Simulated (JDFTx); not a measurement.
# CaF2 (Fluorite) (Fm-3m) in JDFTx: further runs

One crystal, CaF2 (Fluorite), is run at these levels: LDA, PBEsol; tasks: single point.

Everything below comes from runs of JDFTx 1.7.0 (patched build). Logs are shortened: lines on timing, memory, paths and dates and some standing lists are left out, and cuts for length are marked. The log counts tension as positive stress, the text compression.

### Step 1. The structure

It takes space group Fm-3m (No. 225, cubic). The conventional cell has a = 5.462 Å, b = 5.462 Å, c = 5.462 Å, α = 90.00°, β = 90.00°, γ = 90.00°. Ca (site symmetry m-3m) is surrounded by 8 F at 2.37 Å. F (site symmetry -43m) has 4 Ca at 2.37 Å as nearest neighbours.

### Step 2. Single point, LDA

The input, CaF2.in:

```
lattice \
    0.0000000000     2.7310000000     2.7310000000 \
    2.7310000000     0.0000000000     2.7310000000 \
    2.7310000000     2.7310000000     0.0000000000
latt-scale 1.889726124626 1.889726124626 1.889726124626
coords-type Lattice
ion Ca     0.0000000000     0.0000000000     0.0000000000 1
ion F      0.7500000000     0.7500000000     0.7500000000 1
ion F      0.2500000000     0.2500000000     0.2500000000 1

ion-species pseudo/Ca.upf
ion-species pseudo/F.upf
elec-cutoff 42 336
elec-ex-corr lda-PW
kpoint-folding 8 8 8
elec-smearing Fermi 0.0018374661
elec-n-bands 18
electronic-SCF nIterations 100 energyDiffThreshold 1e-09
electronic-minimize nIterations 30 energyDiffThreshold 1e-7
converge-empty-states yes
forces-output-coords Cartesian

dump-name run.$VAR
dump End Ecomponents EigStats BandEigs Kpoints Forces Stress ElecDensity
```

Potentials or basis: PseudoDojo-SR-LDA-0.4.1-standard with smoothed tails.

Command:

```
jdftx -c 1 -i CaF2.in -o CaF2.out
```

Standard output:

```text
*************** JDFTx 1.7.0 (patched build) ***************

[... 9 lines left out ...]
---------- Initializing the Grid ----------
R =
[            0      5.16084      5.16084  ]
[      5.16084            0      5.16084  ]
[      5.16084      5.16084            0  ]
unit cell volume = 274.911
G =
[  -0.608736   0.608736   0.608736  ]
[   0.608736  -0.608736   0.608736  ]
[   0.608736   0.608736  -0.608736  ]
Minimum fftbox size, Smin = [  64  64  64  ]
Chosen fftbox size, S = [  64  64  64  ]

---------- Initializing tighter grid for wavefunction operations ----------
R =
[            0      5.16084      5.16084  ]
[      5.16084            0      5.16084  ]
[      5.16084      5.16084            0  ]
unit cell volume = 274.911
G =
[  -0.608736   0.608736   0.608736  ]
[   0.608736  -0.608736   0.608736  ]
[   0.608736   0.608736  -0.608736  ]
Minimum fftbox size, Smin = [  44  44  44  ]
Chosen fftbox size, S = [  48  48  48  ]

---------- Exchange Correlation functional ----------
Initalized Slater LDA exchange.
Initalized Perdew-Wang LDA correlation.

---------- Setting up pseudopotentials ----------
Width of ionic core gaussian charges (only for fluid interactions / plotting) set to 0

Reading pseudopotential file 'pseudo/Ca.upf':
  'Ca' pseudopotential, 'SLA  PW   NOGX NOGC' functional
  Generated using ONCVPSP code by D. R. Hamann
  10 valence electrons, 3 orbitals, 6 projectors, 1001 radial grid points, with lMax = 2
    3S    l: 0   occupation:  2.0   eigenvalue: -1.721060
    3P    l: 1   occupation:  6.0   eigenvalue: -1.028448
    4S    l: 0   occupation:  2.0   eigenvalue: -0.142010
  Core radius for overlap checks: 1.78 bohrs.

Reading pseudopotential file 'pseudo/F.upf':
  'F' pseudopotential, 'SLA  PW   NOGX NOGC' functional
  Generated using ONCVPSP code by D. R. Hamann
  7 valence electrons, 2 orbitals, 5 projectors, 824 radial grid points, with lMax = 2
    2S    l: 0   occupation:  2.0   eigenvalue: -1.089583
    2P    l: 1   occupation:  5.0   eigenvalue: -0.415093
  Core radius for overlap checks: 1.56 bohrs.

Initialized 2 species with 3 total atoms.

Folded 1 k-points by 8x8x8 to 512 k-points.

---------- Setting up k-points, bands, fillings ----------
Reduced to 29 k-points under symmetry.
Computing the number of bands and number of electrons
Calculating initial fillings.
nElectrons:  24.000000   nBands: 18   nStates: 29

----- Setting up reduced wavefunction bases (one per k-point) -----
average nbasis = 3575.908 , ideal nbasis = 3574.042

---------- Setting up ewald sum ----------
Optimum gaussian width for ewald sums = 2.190799 bohr.
Real space sum over 1331 unit cells with max indices [  5  5  5  ]
Reciprocal space sum over 3375 terms with max indices [  7  7  7  ]

---------- Allocating electronic variables ----------
Initializing wave functions:  linear combination of atomic orbitals
Note: number of bands (18) exceeds available atomic orbitals (13)
Ca pseudo-atom occupations:   s ( 2 2 )  p ( 6 )
F pseudo-atom occupations:   s ( 2 )  p ( 5 )
	FillingsUpdate:  mu: +0.367443726  nElectrons: 24.000000
LCAOMinimize: Iter:   0  F: -85.0564805811497848  |grad|_K:  5.559e-03  alpha:  1.000e+00
	FillingsUpdate:  mu: +0.300000000  nElectrons: 24.000000
LCAOMinimize: Iter:   1  F: -85.1459379198702777  |grad|_K:  9.608e-04  alpha:  4.651e-01  linmin: -3.033e-01  cgtest:  8.422e-01
LCAOMinimize: Encountered beta<0, resetting CG.
[... 7 lines of inner loops ...]
LCAOMinimize: Iter:   5  F: -85.1481588622730783  |grad|_K:  3.129e-08  alpha:  9.848e-01  linmin: -6.598e-05  cgtest:  1.271e-02
	FillingsUpdate:  mu: +0.300000000  nElectrons: 24.000000
LCAOMinimize: Iter:   6  F: -85.1481588622775405  |grad|_K:  5.531e-09  alpha:  8.349e-01  linmin:  7.956e-05  cgtest: -3.712e-04
LCAOMinimize: Converged (|Delta F|<1.000000e-06 for 2 iters).

-------- Electronic minimization -----------
Will mix electronic density at each iteration.
	FillingsUpdate:  mu: +0.300000000  nElectrons: 24.000000
	FillingsUpdate:  mu: +0.300000000  nElectrons: 24.000000
SCF: Cycle:  0   F: -85.187700863952571   dF: -3.954e-02   |Residual|: 2.862e-01   |deigs|: 1.429e-01
	FillingsUpdate:  mu: +0.300000000  nElectrons: 24.000000
SCF: Cycle:  1   F: -85.261637845126074   dF: -7.394e-02   |Residual|: 3.334e-02   |deigs|: 5.791e-02
	FillingsUpdate:  mu: +0.300000000  nElectrons: 24.000000
SCF: Cycle:  2   F: -85.263437975249502   dF: -1.800e-03   |Residual|: 1.755e-02   |deigs|: 1.310e-02
	FillingsUpdate:  mu: +0.300000000  nElectrons: 24.000000
SCF: Cycle:  3   F: -85.263806634479238   dF: -3.687e-04   |Residual|: 5.814e-03   |deigs|: 8.058e-03
	FillingsUpdate:  mu: +0.300000000  nElectrons: 24.000000
SCF: Cycle:  4   F: -85.263871765868899   dF: -6.513e-05   |Residual|: 3.589e-03   |deigs|: 5.348e-03
	FillingsUpdate:  mu: +0.300000000  nElectrons: 24.000000
SCF: Cycle:  5   F: -85.263887471481553   dF: -1.571e-05   |Residual|: 1.042e-03   |deigs|: 3.586e-03
	FillingsUpdate:  mu: +0.300000000  nElectrons: 24.000000
SCF: Cycle:  6   F: -85.263891141080308   dF: -3.670e-06   |Residual|: 3.744e-04   |deigs|: 1.435e-03
	FillingsUpdate:  mu: +0.300000000  nElectrons: 24.000000
SCF: Cycle:  7   F: -85.263892461296564   dF: -1.320e-06   |Residual|: 2.113e-04   |deigs|: 1.459e-03
	FillingsUpdate:  mu: +0.300000000  nElectrons: 24.000000
SCF: Cycle:  8   F: -85.263893062148838   dF: -6.009e-07   |Residual|: 6.493e-05   |deigs|: 1.926e-03
	FillingsUpdate:  mu: +0.300000000  nElectrons: 24.000000
SCF: Cycle:  9   F: -85.263893257448103   dF: -1.953e-07   |Residual|: 4.062e-05   |deigs|: 2.038e-03
	FillingsUpdate:  mu: +0.300000000  nElectrons: 24.000000
SCF: Cycle: 10   F: -85.263893331123683   dF: -7.368e-08   |Residual|: 8.827e-06   |deigs|: 1.968e-03
	FillingsUpdate:  mu: +0.300000000  nElectrons: 24.000000
SCF: Cycle: 11   F: -85.263893352038338   dF: -2.091e-08   |Residual|: 9.351e-06   |deigs|: 1.219e-03
	FillingsUpdate:  mu: +0.300000000  nElectrons: 24.000000
SCF: Cycle: 12   F: -85.263893360530801   dF: -8.492e-09   |Residual|: 5.189e-06   |deigs|: 1.751e-03
	FillingsUpdate:  mu: +0.300000000  nElectrons: 24.000000
SCF: Cycle: 13   F: -85.263893362862703   dF: -2.332e-09   |Residual|: 5.616e-06   |deigs|: 1.525e-03
	FillingsUpdate:  mu: +0.300000000  nElectrons: 24.000000
SCF: Cycle: 14   F: -85.263893363646559   dF: -7.839e-10   |Residual|: 2.407e-06   |deigs|: 8.576e-04
	FillingsUpdate:  mu: +0.300000000  nElectrons: 24.000000
SCF: Cycle: 15   F: -85.263893363894908   dF: -2.483e-10   |Residual|: 3.272e-06   |deigs|: 8.199e-04
SCF: Converged (|Delta E|<1.000000e-09 for 2 iters).

Setting wave functions to eigenvectors of Hamiltonian
Converging empty states (this may take a while): |deigs|: 1.550e-03

# Stress tensor in Cartesian coordinates [Eh/a0^3]:
[  0.000227743            0            0  ]
[            0  0.000227743            0  ]
[            0            0  0.000227743  ]

# Ionic positions in lattice coordinates:
ion Ca   0.000000000000000   0.000000000000000   0.000000000000000 1
ion F   0.750000000000000   0.750000000000000   0.750000000000000 1
ion F   0.250000000000000   0.250000000000000   0.250000000000000 1

# Forces in Cartesian coordinates:
force Ca  -0.000000000000000   0.000000000000000   0.000000000000000 1
force F  -0.000000000000000   0.000000000000000   0.000000000000000 1
force F  -0.000000000000000  -0.000000000000000   0.000000000000000 1

# Energy components:
   Eewald =      -60.0259886791596600
       EH =       22.2164111991681885
     Eloc =      -75.4420080596503624
      Enl =       -2.2722444801799284
      Exc =      -18.1524254119229234
 Exc_core =        2.8365462136772179
       KE =       45.5758158541725535
-------------------------------------
     Etot =      -85.2638933638949084
       TS =        0.0000000000000000
-------------------------------------
        F =      -85.2638933638949084

IonicMinimize: Iter:   0  F: -85.263893363894908  |grad|_K:  6.197e-37
IonicMinimize: Converged (|grad|_K<1.000000e-04).

#--- Lowdin population analysis ---
# oxidation-state Ca +1.715
# oxidation-state F -0.751 -0.751

Dumping 'run.eigStats' ...
	eMin: -1.195811 at state 0 ( [ +0.000000 +0.000000 +0.000000 ] spin 0 )
	HOMO: +0.109042 at state 20 ( [ +0.000000 +0.500000 +0.500000 ] spin 0 )
	mu  : +0.300000
	LUMO: +0.364358 at state 0 ( [ +0.000000 +0.000000 +0.000000 ] spin 0 )
	eMax: +0.630998 at state 28 ( [ +0.250000 +0.500000 -0.250000 ] spin 0 )
	HOMO-LUMO gap: +0.255317
	Optical gap  : +0.264824 at state 0 ( [ +0.000000 +0.000000 +0.000000 ] spin 0 )
Done!
[note: mu as printed may lie anywhere between the filled and the empty levels]
```

It took 2 min on 1 thread of AMD EPYC 7R43 (Zen 3), shared host; peak memory 0.16 GiB.

Results:

```yaml
Free_energy: -2320.1487 eV
Pressure: -6.7 GPa
Band_gap_on_the_k_mesh: 6.95 eV, indirect (least direct gap 7.21 eV)
Loewdin_charges: Ca +1.72; F -0.75 e
```

Levels at points of the mesh, in eV from the valence-band top:
| k point | band 8 | band 9 | band 10 | band 11 | band 12 | band 13 | band 14 | band 15 | band 16 | band 17 |
| --- | --- | --- | --- | --- | --- | --- | --- | --- | --- | --- |
| (0.00, 0.00, 0.00) | -2.15 | -2.15 | -0.26 | -0.26 | -0.26 | 6.95 | 9.07 | 9.07 | 11.21 | 11.21 |
| (0.00, 0.00, 0.50) | -1.55 | -1.32 | -1.27 | -0.85 | -0.85 | 9.28 | 9.28 | 9.68 | 10.34 | 10.93 |
| (0.00, 0.50, 0.50) | -1.67 | -1.67 | -0.37 | -0.37 | 0.00 | 7.90 | 9.45 | 10.04 | 10.85 | 10.85 |

Caveat: the atomic charges don't sum to the cell's charge.

### Step 3. Single point, PBEsol

The input, CaF2.in:

```
lattice \
    0.0000000000     5.1608420464     5.1608420464 \
    5.1608420464     0.0000000000     5.1608420464 \
    5.1608420464     5.1608420464     0.0000000000
coords-type Cartesian
ion Ca     0.0000000000     0.0000000000     0.0000000000 1
ion F      7.7412630695     7.7412630695     7.7412630695 1
ion F      2.5804210232     2.5804210232     2.5804210232 1

ion-species pseudo/Ca.upf
ion-species pseudo/F.upf
elec-cutoff 42 336
elec-ex-corr gga-PBEsol
kpoint-folding 8 8 8
elec-smearing Fermi 0.0018374661
elec-n-bands 18
electronic-SCF nIterations 100 energyDiffThreshold 1e-09
electronic-minimize nIterations 30 energyDiffThreshold 1e-7
converge-empty-states yes
forces-output-coords Cartesian

dump-name run.$VAR
dump End Ecomponents EigStats BandEigs Kpoints Forces Stress ElecDensity
```

Potentials or basis: PseudoDojo-SR-PBEsol-0.4.1-standard with smoothed tails.

Command:

```
jdftx -c 1 -i CaF2.in -o CaF2.out
```

Run time: 1.9 min. Hardware: 1 thread of AMD EPYC 7R43 (Zen 3), shared host; peak memory 0.15 GiB.

Results (log left out):

```
Free energy            : -2315.3807 eV
Pressure               : -2.1 GPa
Band gap on the k mesh : 7.14 eV, indirect (least direct gap 7.40 eV)
Loewdin charges        : Ca +1.72; F -0.76 e
```

Levels at points of the mesh, in eV from the valence-band top:
| k point | band 8 | band 9 | band 10 | band 11 | band 12 | band 13 | band 14 | band 15 | band 16 | band 17 |
| --- | --- | --- | --- | --- | --- | --- | --- | --- | --- | --- |
| (0.00, 0.00, 0.00) | -2.13 | -2.13 | -0.26 | -0.26 | -0.26 | 7.14 | 9.15 | 9.15 | 11.23 | 11.23 |
| (0.00, 0.00, 0.50) | -1.52 | -1.30 | -1.25 | -0.84 | -0.84 | 9.37 | 9.37 | 9.73 | 10.57 | 10.96 |
| (0.00, 0.50, 0.50) | -1.66 | -1.66 | -0.36 | -0.36 | 0.00 | 8.05 | 9.50 | 10.09 | 10.88 | 10.88 |

Caveat: the atomic charges don't sum to the cell's charge; the empty levels aren't tightly converged. A hybrid or GW would open this gap; PBEsol tends to underestimate it.
